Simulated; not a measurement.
**VO2 under changes of volume**

One of the cells (12.979 Å³/atom); the others are scaled copies at fixed shape and fractional positions:

```xyz
12
Lattice="2.9330 0.0000 0.0000 1.1360 7.2714 0.0000 1.2853 -0.0014 7.3029" Properties=species:S:1:pos:R:3 pbc="T T T"
V     2.5254    5.9537    3.5158
V     4.0661    3.7692    5.9845
V     1.2882    3.5008    1.3184
V     2.8289    1.3164    3.7871
O     2.5666    4.6100    6.9098
O     3.9624    6.8791    2.6753
O     2.7877    2.6600    0.3931
O     1.3919    0.3909    4.6276
O     1.2069    2.1534    2.7788
O     2.6041    4.5153    2.1449
O     2.7503    2.7547    5.1580
O     4.1474    5.1166    4.5241
```

The cell comes from a database or a generator and needn't be the stable form of this composition.

- Program: an electronic-structure code
- Functional: BLYP
- Dispersion: D3(BJ)
- Potentials or basis: built-in PAW
- Cutoff: 420 eV (not typed: the program's choice for these potentials)
- k mesh: 9 × 4 × 4
- Occupations: fermi-dirac, width 0.05 eV
- Spin: collinear spin, ferromagnetic start
- Starting moments: [2.0, 2.0, 2.0, 2.0, 0.0, 0.0, 0.0, 0.0, 0.0, 0.0, 0.0, 0.0] μB

```csv
volume (Å³/atom),energy over the lowest point (meV/atom),pressure (GPa),largest force (eV/Å)
12.200,2.70,3.8,1.083
12.460,0.00,-0.3,0.895
12.719,3.51,-3.9,0.720
12.979,12.60,-7.2,0.627
13.239,?,?,?
13.498,45.19,-12.7,0.890
13.758,67.70,-15.0,1.093
```

Problem. What does the run at 13.239 Å³/atom give?

Solution. Energy over the lowest point 26.68 meV/atom; pressure -10.1 GPa; largest force 0.690 eV/Å.

Worked out: A Birch-Murnaghan fit of order 3 (a polynomial in V^(-2/3)) to the other rows has its minimum at 12.44 Å³/atom with B0 = V·E''(V) = 186 GPa and B' = 4.4 at fixed shape and positions, which overstates the stiffness. It gives 26.71 meV/atom at 13.239 Å³/atom, against the run's 26.68, and -dE/dV = -10.1 GPa, against -10.1.

Energies are extrapolated to zero smearing.

Caveats: pairwise dispersion overbinds metals, which lowers pressure and volume; the PAW data sets come from PBE, with cores solved anew for the run's functional, which leaves a small shift of forces and pressure; forces of over 1 eV/Å show positions far from the minimum, so gaps and moduli don't describe the material at rest (some runs).

Cost: 7 timed runs behind this (BLYP+D3(BJ) single point; inputs of 12 atoms) took 25 to 34 s of wall time each (median 30 s), on 2 threads of AMD EPYC 9B45 (Zen 5). Launch command: `dft run input.yaml --threads 2 --pin off --max-ram 5120MiB --backend cpu --events-out ev --progress --plain --runs-dir out`. The hosts were shared, so the times are rough. The program was a development build.
